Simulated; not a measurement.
# Calculated gradients around a point defect for GaN with carbon replacing N

Defect: carbon replacing N, cell charge -1, 48 atoms; a supercell of GaN (wurtzite type, P6_3mc) built from a structure deposited in the COD, with the ions relaxed around the defect (PBE).

```yaml
crystal:
  lattice:
    - [6.36000, 0.00000, 0.00000]
    - [-4.77000, 8.26188, 0.00000]
    - [0.00000, 0.00000, 10.33200]
  atoms:
    - { symbol: Ga, position: [0.16670, 0.22217, 0.00222] }
    - { symbol: Ga, position: [0.16665, 0.22221, 0.49658] }
    - { symbol: Ga, position: [0.16736, 0.55479, 0.00064] }
    - { symbol: Ga, position: [0.16598, 0.55541, 0.49932] }
    - { symbol: Ga, position: [0.16804, 0.89038, 0.00043] }
    - { symbol: Ga, position: [0.16719, 0.88904, 0.49955] }
    - { symbol: Ga, position: [0.66539, 0.22059, 0.00058] }
    - { symbol: Ga, position: [0.66658, 0.22211, 0.49925] }
    - { symbol: Ga, position: [0.66502, 0.55510, 0.00073] }
    - { symbol: Ga, position: [0.66761, 0.55613, 0.49897] }
    - { symbol: Ga, position: [0.66747, 0.89026, 0.00037] }
    - { symbol: Ga, position: [0.66601, 0.88855, 0.49936] }
    - { symbol: Ga, position: [0.33124, 0.11290, 0.24903] }
    - { symbol: Ga, position: [0.33358, 0.11137, 0.74842] }
    - { symbol: Ga, position: [0.33143, 0.44167, 0.24894] }
    - { symbol: Ga, position: [0.33340, 0.44443, 0.74821] }
    - { symbol: Ga, position: [0.33219, 0.77700, 0.24934] }
    - { symbol: Ga, position: [0.33310, 0.77759, 0.75044] }
    - { symbol: Ga, position: [0.83792, 0.11254, 0.24895] }
    - { symbol: Ga, position: [0.83335, 0.11121, 0.74839] }
    - { symbol: Ga, position: [0.83180, 0.44278, 0.24774] }
    - { symbol: Ga, position: [0.83319, 0.44439, 0.75065] }
    - { symbol: Ga, position: [0.83550, 0.77975, 0.24859] }
    - { symbol: Ga, position: [0.83340, 0.77774, 0.75045] }
    - { symbol: C, position: [0.16675, 0.22229, 0.18853] }
    - { symbol: N, position: [0.16665, 0.22227, 0.68640] }
    - { symbol: N, position: [0.16641, 0.55688, 0.18854] }
    - { symbol: N, position: [0.16569, 0.55579, 0.68805] }
    - { symbol: N, position: [0.16846, 0.88797, 0.18841] }
    - { symbol: N, position: [0.16612, 0.88814, 0.68815] }
    - { symbol: N, position: [0.66536, 0.22046, 0.18847] }
    - { symbol: N, position: [0.66754, 0.22333, 0.68770] }
    - { symbol: N, position: [0.67007, 0.55858, 0.18873] }
    - { symbol: N, position: [0.66817, 0.55607, 0.68786] }
    - { symbol: N, position: [0.66276, 0.88677, 0.18850] }
    - { symbol: N, position: [0.66585, 0.88782, 0.68804] }
    - { symbol: N, position: [0.33457, 0.11004, 0.44032] }
    - { symbol: N, position: [0.33411, 0.11057, 0.93493] }
    - { symbol: N, position: [0.33524, 0.44687, 0.44028] }
    - { symbol: N, position: [0.33453, 0.44585, 0.93499] }
    - { symbol: N, position: [0.33265, 0.77733, 0.43849] }
    - { symbol: N, position: [0.33297, 0.77748, 0.93834] }
    - { symbol: N, position: [0.83028, 0.10978, 0.44028] }
    - { symbol: N, position: [0.83170, 0.11049, 0.93498] }
    - { symbol: N, position: [0.83311, 0.44437, 0.43743] }
    - { symbol: N, position: [0.83299, 0.44421, 0.93885] }
    - { symbol: N, position: [0.83419, 0.77844, 0.43800] }
    - { symbol: N, position: [0.83373, 0.77809, 0.93857] }
```

Atom numbers follow the list; atoms alike are taken as one site, whose name carries the number of the first.

The defect sits at fractional position (0.1668, 0.2223, 0.1885).

All values are calculated (DFT, PBE, plane waves and PAW, scalar-relativistic, 420 eV cutoff, Γ-centred 4×3×2 k-points, Fermi–Dirac smearing 0.01 eV, cell charge -1), not measured.

Conventions: |V_zz| ≥ |V_yy| ≥ |V_xx|, η = (V_xx − V_yy)/V_zz, C_Q = eQV_zz/h.

Moments used: Q(69Ga) = 171.0 mb; Q(14N) = 20.44 mb. A dash for C_Q marks nuclei without such a moment.

The last gradient column comes from a run on the pure host: its own cell of 4 atoms at the same lattice, PBE, 12×12×7 k-points, ions relaxed with PBE. Small differences can come from the two k-meshes. Its pressure is 7 GPa.

(1) List the sites by distance from the defect with their parameters.

## Answers

(1) The run is not spin-polarised.

```tsv
site	atoms alike	distance (Å)	V_zz (10²¹ V/m²)	η	C_Q (MHz)	V_zz (η) in the pure host
C	1	0.00	-0.27	0.91	–	N 0.024 (0.00)
Ga13	1	1.91	-8.87	0.25	-36.7	0.42 (0.00)
Ga19	1	1.92	-8.88	0.25	-36.7	0.42 (0.00)
Ga15	1	1.92	-8.99	0.14	-37.2	0.42 (0.00)
Ga1	1	1.92	-8.72	0.02	-36.1	0.42 (0.00)
N31	1	3.18	-1.35	0.29	-0.666	0.024 (0.00)
N36	1	6.07	-0.17	0.62	-0.084	0.024 (0.00)
Ga18	1	6.64	-0.16	0.90	-0.656	0.42 (0.00)
```

The nearest sites are listed, then the nearest (where missing) and the farthest of each element: 8 of 48 sites, with |V_zz| up to 1.90 on the others.

Against the pure host, among the host's own atoms, the gradient tensor moves most on Ga1 at 1.92 Å, by 9.14 along its most changed direction (V_zz from 0.42 to -8.72); on Ga18, the farthest listed (6.64 Å), it moves by 0.57. On Ga13, Ga19 and Ga15 the largest value lies along another axis than in the host, so the two V_zz can't be compared directly. On Ga1 the defect's part outweighs the host's, and V_zz turns sign along the same axis.

The impurity has 4 Ga at 1.91–1.92 Å.

The defect repeats with the cell of 48 atoms, so it feels its images. N31, N36 and Ga18 lie about as near to a second image as to the first, so V_zz and η there (zeros too) aren't those beside a lone defect. The shape of the repeated cell lowers the symmetry of the defect's site from 3m to 1, so η and the spread among like neighbours partly reflect the cell. A uniform background compensates the cell's charge. The cell keeps the host's lattice, and with the defect in it the PBE pressure is 7 GPa (in a charged cell this depends on the convention for the mean potential). Where η is near 1 the sign of V_zz means little.

Cost: of two timed runs behind this (inputs of 4 to 48 atoms), the shorter took 47 s of wall time and the longer 2.2 min, on 1 to 4 threads of AMD EPYC 9R14 (Zen 4) or Arm Neoverse N1. Launch command of the longer: `dft run input.yaml --threads 4 --pin off --max-ram 8192MiB --backend cpu --events-out ev --progress --plain --runs-dir out`. The machines were shared, so the times are rough. The program was a development build.
